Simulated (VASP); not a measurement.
Runs of VASP 6.6.1 on K. Symmetry: Pm-3m, No. 221, cubic system. Conventional cell: a = 4.310 Å, b = 4.310 Å, c = 4.310 Å, α = 90.00°, β = 90.00°, γ = 90.00°. Around K (site symmetry m-3m) lie 6 K at 4.31 Å. This isn't the form of K at room conditions, which is bcc.

| task | level | potentials or basis | cell | k mesh | cutoff (eV) | smearing | grid for exact exchange (PRECFOCK) | exchange at q = 0 | other keys | mesh quality | gap on the mesh (eV) | pressure (GPa) |
| --- | --- | --- | --- | --- | --- | --- | --- | --- | --- | --- | --- | --- |
| single point | PBE | VASP PAW PBE potentials, release 64 (K_sv) | cell strained at random at fixed volume | 6 × 6 × 6 | 520 | fermi-dirac 0.05 eV | - | - | - | not flagged | none | 0.0 |
| single point | r2SCAN0 | VASP PAW PBE potentials, release 54 (K_sv) | volume scaled by 1.15 | 4 × 4 × 4 | 520 | methfessel-paxton 2 0.02 eV | Fast | truncated | ISMEAR = 2; SIGMA = 0.02 | not flagged | none | (a) |
| single point | PBE | VASP PAW PBE potentials, release 64 (K_sv) | as given | 11 × 11 × 11 | 900 | gaussian 0.05 eV | - | - | - | not flagged | none | 0.0 |
| single point | RPBE | VASP PAW PBE potentials, release 64 (K_pv) | as given | 6 × 6 × 6 | 500 | gaussian 0.02 eV | - | - | - | not flagged | none | 0.2 |
| single point | BEEF-vdW | VASP PAW PBE potentials, release 64 (K_sv_GW) | as given | 6 × 6 × 6 | 600 | tetrahedron | - | - | - | not flagged | none | 0.1 |
| single point | r2SCANh | VASP PAW PBE potentials, release 54 (K_sv) | as given | 4 × 4 × 4 | 520 | gaussian 0.05 eV | Fast | truncated | - | coarse | none | -0.1 |

Alike in all rows: no spin polarisation.

Estimate the missing entries.

(a) -0.4.

Caveats: some runs use coarse meshes; the PAW data sets were made with another functional, which shifts forces and pressure a little (some runs); tetrahedron occupations give inexact forces and stress in metals (some runs).

A gap of «none» marks a metal or a gap under the smearing width.

The runs don't all hold the same shells in valence.

Wall-clock times: RPBE single point, 7.8 s; BEEF-vdW single point, 53 s; PBE single point (2 runs), 64 to 76 s each; r2SCANh single point, 91 s; r2SCAN0 single point, 99 s. They ran on one MPI rank of various AMD EPYC and Intel Xeon processors. This isn't a like-for-like benchmark. The hosts were shared, so the times are rough.
